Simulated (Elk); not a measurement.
# Ra (Im-3m) in Elk: reference runs

Reference runs on Ra: the cell as given and a disturbed copy.

Program: Elk 11.2.3 (patched build). These are calculated values, not measurements. Logs are shortened: lines on timing, memory, paths and dates and some standing lists are left out, and cuts for length are marked.

## (1) The structure

The structure is cubic, space group Im-3m (No. 229). The conventional cell has a = 5.148 Å, b = 5.148 Å, c = 5.148 Å, α = 90.00°, β = 90.00°, γ = 90.00°. Ra (site symmetry m-3m) is surrounded by 8 Ra at 4.46 Å.

## (2) Single point, PBE

elk.in reads:

```
tasks
  0
  33
  43
  53

xctype
  20

rgkmax
  8.0

gmaxvr
  14.0

lmaxapw
  9

lmaxo
  8

nrmtscf
  1.5

nempty
  8

epspot
  1e-06

epsengy
  1e-05

maxscl
  120

stype
  3

swidth
  0.001837466

tforce
  .true.

plot3d
  0 0 0
  1 0 0
  0 1 0
  0 0 1
  23 23 23

tshift
  .false.

sppath
  './'

avec
  -4.86415504479 4.86415504479 4.86415504479
  4.86415504479 -4.86415504479 4.86415504479
  4.86415504479 4.86415504479 -4.86415504479

atoms
  1
  'Ra.in'
  1
  0.0000000000 0.0000000000 0.0000000000   0.000 0.000 0.000

ngridk
  7 7 7
```

Ra.in reads:

```
 'Ra'                                       : spsymb
 'radium'                                   : spname
  -88.0000                                  : spzn
   411972.7979                              : spmass
  0.213201E-06    3.0000    58.4671    800    : rminsp, rmt, rmaxsp, nrmt
  25                                        : nstsp
   1   0   1   2.00000  T                   : nsp, lsp, ksp, occsp, spcore
   2   0   1   2.00000  T
   2   1   1   2.00000  T
   2   1   2   4.00000  T
   3   0   1   2.00000  T
   3   1   1   2.00000  T
   3   1   2   4.00000  T
   3   2   2   4.00000  T
   3   2   3   6.00000  T
   4   0   1   2.00000  T
   4   1   1   2.00000  T
   4   1   2   4.00000  T
   4   2   2   4.00000  T
   4   2   3   6.00000  T
   4   3   3   6.00000  T
   4   3   4   8.00000  T
   5   0   1   2.00000  T
   5   1   1   2.00000  T
   5   1   2   4.00000  T
   5   2   2   4.00000  F
   5   2   3   6.00000  F
   6   0   1   2.00000  F
   6   1   1   2.00000  F
   6   1   2   4.00000  F
   7   0   1   2.00000  F
   1                                        : apword
    0.1500   0  F                           : apwe0, apwdm, apwve
   0                                        : nlx
   6                                        : nlorb
   0   2                                    : lorbl, lorbord
    0.1500   0  F                           : lorbe0, lorbdm, lorbve
    0.1500   1  F
   1   2                                    : lorbl, lorbord
    0.1500   0  F                           : lorbe0, lorbdm, lorbve
    0.1500   1  F
   2   2                                    : lorbl, lorbord
    0.1500   0  F                           : lorbe0, lorbdm, lorbve
    0.1500   1  F
   2   2                                    : lorbl, lorbord
    0.1500   0  F                           : lorbe0, lorbdm, lorbve
   -2.4469   0  T
   0   2                                    : lorbl, lorbord
    0.1500   0  F                           : lorbe0, lorbdm, lorbve
   -1.2846   0  T
   1   2                                    : lorbl, lorbord
    0.1500   0  F                           : lorbe0, lorbdm, lorbve
   -0.5588   0  T
```

Potentials or basis: APW+lo.

On the command line:

```console
$ OMP_NUM_THREADS=2 elk
```

INFO.OUT:

```text
┌─────────────────────────┐
│ Elk code version 11.2.3 │
└─────────────────────────┘

All units are atomic (Hartree, Bohr, etc.)

┌─────────────────────────────────────────────────┐
│ Ground-state run starting from atomic densities │
└─────────────────────────────────────────────────┘

Lattice vectors :
  -4.864155045       4.864155045       4.864155045
   4.864155045      -4.864155045       4.864155045
   4.864155045       4.864155045      -4.864155045

Reciprocal lattice vectors :
 -0.4329519022E-17  0.6458660599      0.6458660599
  0.6458660599     -0.4329519022E-17  0.6458660599
  0.6458660599      0.6458660599     -0.4329519022E-17

Unit cell volume      :    460.3437171
Brillouin zone volume :   0.5388369695

Muffin-tin inner radius fraction :   0.1000000000E-01

Nuclei treated as point charges

Species : 1 (Ra)
 parameters loaded from : Ra.in
 name : radium
 nuclear charge    :   -88.00000000
 electronic charge :    88.00000000
 atomic mass :    411972.7979
 muffin-tin radius :    3.000000000
 number of radial points in muffin-tin :   1197
 inner part over the whole radius :   0.9940755416E-02
 number on inner part of muffin-tin    :    870
 approximate nuclear radius :   0.1074619628E-03
 number of mesh points to nuclear radius :    471
 atomic positions (lattice), magnetic fields (Cartesian) :
  1 :   0.00000000  0.00000000  0.00000000    0.00000000  0.00000000  0.00000000

Total number of atoms per unit cell :    1
Total muffin-tin volume :    113.0973355
 ratio of muffin-tin to unit cell volume :   0.2456801979

Spin treatment :
 spin-unpolarised

Number of Bravais lattice symmetries :   48
Number of crystal symmetries         :   48
Crystal has inversion symmetry
Real symmetric eigensolver will be used

k-point grid :      7     7     7
k-point offset :    0.000000000       0.000000000       0.000000000
k-point set is reduced with full crystal symmetry group
Total number of k-points :       20

Muffin-tin radius times maximum |G+k| :    8.000000000
 using average radius
Maximum |G+k| for APW functions       :    2.666666667
Maximum (1/2)|G+k|²                   :    3.555555556
Maximum |G| for potential and density :    14.00000000
Constant for pseudocharge density :   11
 order of it for each species :   18
 order of it for pair densities of each species (exact exchange by exxq0 0: 20) :   13
Radial integration step length :    1

G-vector grid sizes :     40    40    40
Number of G-vectors :    21217

Maximum angular momentum used for
 APW functions            :    9
 outer part of muffin-tin :    8
 inner part of muffin-tin :    2

Total nuclear charge    :   -88.00000000
Total core charge       :    68.00000000
Total valence charge    :    20.00000000
Total excess charge     :    0.000000000
Total electronic charge :    88.00000000

Effective Wigner radius, rₛ :    1.076887443

Number of empty states         :      8
Total number of valence states :     19
Total number of core states    :     68

Third-order local-orbitals added for an l without core states : T
Total number of local-orbitals :     18

Exchange-correlation functional :     20     0     0
[... 21 lines left out ...]

Energies :
 Fermi                       :     0.83468556220435E-01
 sum of occupied eigenvalues :     -15714.295116090
 electron kinetic            :      30045.914720830
 core electron kinetic       :      29787.283546583
 Coulomb                     :     -54654.616399247
 Coulomb potential           :     -45179.657642891
 nuclear-nuclear             :     -1448.4645109741
 electron-nuclear            :     -61246.670986640
 Madelung                    :     -32064.787577801
 xc potential                :     -580.55219402938
 exchange                    :     -436.27689070099
 correlation                 :     -5.4341355891746
 electron entropic           :    -0.31544375137699E-03
 total energy                :     -25050.413020150

Density of states at Fermi energy :    25.27278698
 (states/Hartree/unit cell)

Estimated indirect band gap :   0.7840843484E-02
 from k-point 19 to k-point 18
Estimated direct band gap   :   0.9453539904E-02
 at k-point 18

Charges :
 core                        :    68.00000000
 valence                     :    20.00000000
 interstitial                :    2.411907931
 muffin-tins (core leakage)
  species : 1 (Ra)
   atom 1                    :    85.58809207     (  0.8011504988E-05)
 total in muffin-tins        :    85.58809207
 total calculated charge     :    87.99998840
 total charge                :    88.00000000
 error                       :   0.1159665049E-04

┌─────────────────┐
│ Loop number : 2 │
└─────────────────┘

Energies :
 Fermi                       :     0.84223538055121E-01
 sum of occupied eigenvalues :     -15714.272270362
 electron kinetic            :      30044.807901219
 core electron kinetic       :      29786.406179866
 Coulomb                     :     -54654.637027172
 Coulomb potential           :     -45179.627571158
 nuclear-nuclear             :     -1448.4645109741
 electron-nuclear            :     -61246.741168480
 Madelung                    :     -32064.823241593
 xc potential                :     -579.45260042400
 exchange                    :     -436.27796713468
 correlation                 :     -5.4341573224853
 electron entropic           :    -0.31567239170903E-03
 total energy                :     -25051.541566082

Density of states at Fermi energy :    25.29196183
 (states/Hartree/unit cell)

Estimated indirect band gap :   0.7838023637E-02
 from k-point 19 to k-point 18
Estimated direct band gap   :   0.9450729135E-02
 at k-point 18

Charges :
 core                        :    68.00000000
 valence                     :    20.00000000
 interstitial                :    2.411248864
 muffin-tins (core leakage)
  species : 1 (Ra)
   atom 1                    :    85.58875114     (  0.8007040975E-05)
 total in muffin-tins        :    85.58875114
 total calculated charge     :    87.99998840
 total charge                :    88.00000000
 error                       :   0.1160451394E-04

RMS change in Kohn-Sham potential (target) :   0.2204704918     (  0.1000000000E-05)
Absolute change in total energy (target)   :    1.128545932     (  0.1000000000E-04)

[... 13 loops left out; their totals and residuals stand in TOTENERGY.OUT and RMSDVS.OUT ...]

┌──────────────────┐
│ Loop number : 16 │
└──────────────────┘

Energies :
 Fermi                       :     0.17195079919649
 sum of occupied eigenvalues :     -15708.834036226
 electron kinetic            :      30046.803612397
 core electron kinetic       :      29786.873977636
 Coulomb                     :     -54655.197776807
 Coulomb potential           :     -45177.354153626
 nuclear-nuclear             :     -1448.4645109741
 electron-nuclear            :     -61249.975868875
 Madelung                    :     -32066.520699994
 xc potential                :     -578.28349499741
 exchange                    :     -436.33277647880
 correlation                 :     -5.4357489708448
 electron entropic           :    -0.34997230571686E-03
 total energy                :     -25050.163039832

Density of states at Fermi energy :    28.18417333
 (states/Hartree/unit cell)

Estimated indirect band gap :   0.7644845925E-02
 from k-point 19 to k-point 18
Estimated direct band gap   :   0.9117353640E-02
 at k-point 18

Charges :
 core                        :    68.00000000
 valence                     :    20.00000000
 interstitial                :    2.363139936
 muffin-tins (core leakage)
  species : 1 (Ra)
   atom 1                    :    85.63686006     (  0.7746153756E-05)
 total in muffin-tins        :    85.63686006
 total calculated charge     :    87.99998742
 total charge                :    88.00000000
 error                       :   0.1258232250E-04

RMS change in Kohn-Sham potential (target) :   0.1048911163E-07 (  0.1000000000E-05)
Absolute change in total energy (target)   :   0.3116641892E-05 (  0.1000000000E-04)

Convergence targets achieved

┌──────────────────┐
│ Loop number : 17 │
└──────────────────┘

Energies :
 Fermi                       :     0.17195079480126
 sum of occupied eigenvalues :     -15708.834036458
 electron kinetic            :      30046.803612156
 core electron kinetic       :      29786.873977261
 Coulomb                     :     -54655.197776738
 Coulomb potential           :     -45177.354153614
 nuclear-nuclear             :     -1448.4645109741
 electron-nuclear            :     -61249.975868740
 Madelung                    :     -32066.520699931
 xc potential                :     -578.28349499968
 exchange                    :     -436.33277647823
 correlation                 :     -5.4357489708179
 electron entropic           :    -0.34997232431534E-03
 total energy                :     -25050.163040004

Density of states at Fermi energy :    28.18417490
 (states/Hartree/unit cell)

Estimated indirect band gap :   0.7644845973E-02
 from k-point 19 to k-point 18
Estimated direct band gap   :   0.9117353499E-02
 at k-point 18

Charges :
 core                        :    68.00000000
 valence                     :    20.00000000
 interstitial                :    2.363139949
 muffin-tins (core leakage)
  species : 1 (Ra)
   atom 1                    :    85.63686005     (  0.7746153344E-05)
 total in muffin-tins        :    85.63686005
 total calculated charge     :    87.99998742
 total charge                :    88.00000000
 error                       :   0.1258232147E-04

┌──────────────────────────────┐
│ Self-consistent loop stopped │
└──────────────────────────────┘

Wrote STATE.OUT

Warning : forces can be off the total's slope at a low rgkmax or by a GGA

Forces :
 species :    1 (Ra)
  atom :    1
   Hellmann-Feynman          :    -0.00000000    0.00000000    0.00000000
   IBS                       :     0.00000000   -0.00000000   -0.00000000
   total force               :     0.00000000    0.00000000    0.00000000
   total magnitude           :     0.00000000
```

Run time: 15 s. Hardware: 2 threads of Intel Xeon Platinum 8375C at 2.90GHz (Ice Lake), shared host; peak memory 0.1 GiB.

What came out:

```
Free energy : -681649.6620 eV
```

Caveat: the basis lacks a local orbital for an empty d or f shell, so levels aren't listed; spin-orbit coupling is left out, which moves the levels of the heavy elements.

## (3) Single point, PBE (cell strained at random at fixed volume)

elk.in reads:

```
tasks
  0

xctype
  20

rgkmax
  8.0

gmaxvr
  14.0

lmaxapw
  9

lmaxo
  8

nrmtscf
  1.5

nempty
  8

epspot
  1e-06

epsengy
  1e-05

maxscl
  120

stype
  3

swidth
  0.001837466

tforce
  .true.

sppath
  './'

avec
  -4.76969330500 4.66996867795 4.92072966551
  4.86106345285 -4.64105208879 4.98318322420
  4.94383345711 4.81519413062 -4.89181307635

atoms
  1
  'Ra.in'
  1
  0.0063970000 0.0104060000 0.0203470000   0.000 0.000 0.000

ngridk
  7 7 7
```

Ra.in is that of step 2.

Potentials or basis: APW+lo.

On the command line:

```console
$ OMP_NUM_THREADS=2 elk
```

Run time: 33 s. Hardware: 2 threads of Intel Xeon Platinum 8375C at 2.90GHz (Ice Lake), shared host; peak memory 0.11 GiB.

Results (log left out):

* Free energy: -681649.6581 eV

Caveat: the basis lacks a local orbital for an empty d or f shell, so levels aren't listed; spin-orbit coupling is left out, which moves the levels of the heavy elements.

[end of part 1 of 2]
